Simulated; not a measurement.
# Calculated quadrupolar parameters for Ba2Ti6O13

The cell is a Materials Project structure (computed, not necessarily an observed phase), taken as it stands.

```
CELL_PARAMETERS angstrom
7.51976 -1.98181 0.00000
7.51976 1.98181 0.00000
-1.28483 0.00000 9.01532
ATOMIC_POSITIONS crystal
Ba 0.94782 0.94782 0.22079
Ba 0.05218 0.05218 0.77921
Ti 0.33060 0.33060 0.55629
Ti 0.66940 0.66940 0.44371
Ti 0.74783 0.74783 0.77660
Ti 0.25217 0.25217 0.22340
Ti 0.37850 0.37850 0.89993
Ti 0.62150 0.62150 0.10007
O 0.50000 0.50000 0.00000
O 0.57149 0.57149 0.30204
O 0.42851 0.42851 0.69796
O 0.63114 0.63114 0.62211
O 0.36886 0.36886 0.37789
O 0.67359 0.67359 0.92043
O 0.32641 0.32641 0.07957
O 0.80082 0.80082 0.56928
O 0.12648 0.12648 0.11109
O 0.87352 0.87352 0.88891
O 0.74097 0.74097 0.24649
O 0.25903 0.25903 0.75351
O 0.19918 0.19918 0.43072
```

Atoms are numbered from 1 in the order listed; like atoms form one site, named after its first atom.

Computed with an electronic-structure code: DFT, r2SCAN, plane waves and PAW (field gradients read without the response of the frozen cores, which leaves them typically 4 to 6 % off), scalar-relativistic, 500 eV cutoff, Γ-centred 9×9×4 k-points, Fermi–Dirac smearing 0.05 eV.

V_zz is the principal component of the electric field gradient with the largest magnitude, η = (V_xx − V_yy)/V_zz and C_Q = eQV_zz/h. Directions are in the Cartesian axes of the cell vectors above, for the atom listed; none is given where the gradient is under 0.02 or η is above 0.95.

```tsv
site	first atom	first shell	V_zz (10²¹ V/m²)	η	direction of V_zz (x, y, z)
Ba	1	11 O at 2.75–3.15 Å	9.33	0.41	0.03 0.00 1.00
Ti3	3	6 O at 1.80–2.22 Å	-6.01	0.33	0.27 0.00 0.96
Ti5	5	6 O at 1.84–2.15 Å	1.76	0.10	0.26 0.00 0.97
Ti7	7	6 O at 1.91–2.08 Å	1.83	0.69	-0.30 0.00 0.95
O9	9	2 Ti at 1.92 Å, angle 180°; also 4 Ba at 3.01 Å	1.35	0.93	0.70 0.00 0.72
O10	10	2 Ti at 1.82–2.08 Å, angle 106°; also 2 Ba at 2.75 Å	-0.69	0.84	0.81 0.00 0.58
O12	12	2 Ti at 1.80–2.09 Å, angle 105°; also 2 Ba at 2.80 Å	-1.33	0.59	-0.62 0.00 0.78
O14	14	2 Ti at 1.84–1.91 Å, angle 167°; also 2 Ba at 2.87 Å	1.10	0.10	-0.35 0.00 0.94
O16	16	4 Ti at 2.04–2.15 Å	2.69	0.02	0.00 1.00 0.00
O17	17	3 Ti at 1.99–2.02 Å; also 2 Ba at 3.00–3.07 Å	-1.81	0.46	-0.58 0.00 0.81
O19	19	4 Ti at 2.00–2.22 Å; also 1 Ba at 3.15 Å	1.07	0.69	0.00 1.00 0.00
```

At O12 V_zz points along the shorter of its two bonds, to Ti (within 12°). At O17 V_zz stands upright on the plane through its three neighbours (within 5°).

The run finds no gap above 0.1 eV (a metal, or nearly one), so the gradients can move by 10 % or more with the k-mesh. Without spin–orbit coupling (the program notes it for Ba) the gradients can shift by some per cent, and by up to a factor of two, as the program warns. Semilocal functionals can leave a metal where correlation in the d or f shell opens a gap in the real compound, and that would change the values at and beside Ti. Where η is near 1 the sign of V_zz means little.

Time and hardware: the run behind this (21 atoms in its input) took 5.8 min (wall time) on one thread of Intel Xeon 6975P-C (Granite Rapids), with a peak memory of 2.7 GiB. The command was `dft run input.yaml --threads 1 --pin off --max-ram 3072MiB --backend cpu --events-out ev --progress --plain --runs-dir out`. The host was shared, so the time is rough. The program was a development build.
